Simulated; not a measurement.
A run of the program:

input.yaml

```yaml
crystal:
  lattice:
    - [4.9165578074, 0.0, 0.0]
    - [-2.4582789037, 4.2578639604, 0.0]
    - [0.0, 0.0, 5.4316252501]
  atoms:
    - { symbol: Si, position: [0.46879823, 0.0, 0.6666666667] }
    - { symbol: Si, position: [0.53120177, 0.53120177, 0.0] }
    - { symbol: Si, position: [0.0, 0.46879823, 0.3333333333] }
    - { symbol: O, position: [0.73143979, 0.14453836, 0.4521804] }
    - { symbol: O, position: [0.85546164, 0.58690143, 0.1188470667] }
    - { symbol: O, position: [0.41309857, 0.26856021, 0.7855137333] }
    - { symbol: O, position: [0.26856021, 0.41309857, 0.2144862667] }
    - { symbol: O, position: [0.58690143, 0.85546164, 0.8811529333] }
    - { symbol: O, position: [0.14453836, 0.73143979, 0.5478196] }
hamiltonian:
  xc: pbesol
  pseudopotentials: { kind: paw }
kpoints:
  mp_grid: { grid: [6, 6, 5] }
scf:
  occupations: { method: fermi_dirac, width: 0.05 }
output:
  forces: true
  stress: true
  eigenvalues: true
relax:
  f_tol: 0.01
  max_steps: 40
  cell: { stress_tol: 0.05 }
```

Potentials or basis: built-in PAW.

The run is started by

```bash
$ dft run input.yaml --threads 4 --pin off --max-ram 11264MiB --backend cpu --events-out ev --progress --plain --runs-dir out
```

Hardware: 4 threads of Arm Neoverse V2, on a shared host.

Problem. How long does it take, and how much memory?

Solution. It took 17 s on 4 threads of Arm Neoverse V2, with other jobs on the host, peak memory 0.41 GiB. Counts: scf iterations 36, plane waves 2221, k points 27, bands 33, ion steps 7.
